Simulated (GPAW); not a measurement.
HgS: single point with PBE

HgS:

```
CELL_PARAMETERS angstrom
0.00000 2.79076 2.79076
2.79076 0.00000 2.79076
2.79076 2.79076 0.00000
ATOMIC_POSITIONS crystal
Hg 0.00000 0.00000 0.00000
S 0.50000 0.50000 0.50000
```

Measurements of this composition are mostly on another form, of space group No. 152.

```yaml
Program: GPAW 26.7.0
Task: single point
Functional: PBE
Potentials_or_basis: GPAW PAW data sets (gpaw-data 1.2.1)
Cutoff: 600 eV
Basis: pw
k_mesh: 8 × 8 × 8
Occupations: fermi-dirac, width 0.05 eV
Spin: no spin polarisation
```

| Item | Value |
| --- | --- |
| Pressure | -0.2 GPa |
| Band gap on the k mesh | none (metal or under the smearing width) |

Levels at points of the mesh, in eV from the Fermi level:
```tsv
k point	band 10	band 11	band 12	band 13	band 14
(0.00, 0.00, 0.00)	-1.23	-1.23	-1.23	-0.76	9.53
(0.50, 0.50, 0.00)	-4.31	-2.44	-2.44	-1.47	6.69
(0.50, 0.50, 0.50)	-4.84	0.11	0.11	3.18	4.87
```

Run time: 18 s on 1 thread of Arm Neoverse V1 (shared host), peak memory 0.16 GiB.

The run has no spin-orbit coupling, so splittings on Hg are missing.
